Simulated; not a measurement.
## BPO$_{4}$: a jump of H

Level of theory: DFT PBE, scalar-relativistic, plane waves, PAW. Settings: 420 eV cutoff, 2×2×2 k-mesh, shifted by half a step, Gaussian smearing of 0.02 eV, no spin polarisation.

Host crystal, relaxed:

```xyz
6
Lattice="-2.2178 2.2178 3.3539 2.2178 -2.2178 3.3539 2.2178 2.2178 -3.3539" Properties=species:S:1:pos:R:3 pbc="T T T"
B     2.2178    0.0000    1.6769
P     0.0000    0.0000    0.0000
O     1.1482    0.5881    0.8515
O     0.5881    3.2874   -0.8515
O     1.0696    1.6297    4.2054
O     1.6297   -1.0696    2.5023
```

In a supercell of 24 host sites with charge -1, interstitial H hops to an equivalent place, moving 1.92 Å between the relaxed ends. Climbing-image nudged elastic band at fixed cell with images 0 (start) to 6 (end), the path measured over all atoms, converged to 0.05 eV/Å; the order of the saddle wasn't checked, and the small cell leaves errors of about a tenth of an eV. Zero-point motion and tunnelling, which matter for H, are left out.

Supercell rows in host cell vectors: -1 1 0; -1 -1 -2; -1 -1 0. H was set at (0.750, 0.250, 0.500) of the host cell.

At the relaxed start H has 1 P at 1.41 Å.

**Question.** How high is the barrier, and where does the atom pass?

**Answer.** 2.58 eV at image 3, where H has 2 O at 2.03 Å, 2 P at 2.03 Å, 2 O at 2.23 Å, 1 B at 2.53 Å.

Cost: 1 run of about 6.6 core-minutes, on Intel Xeon (Ice Lake) (shared hosts).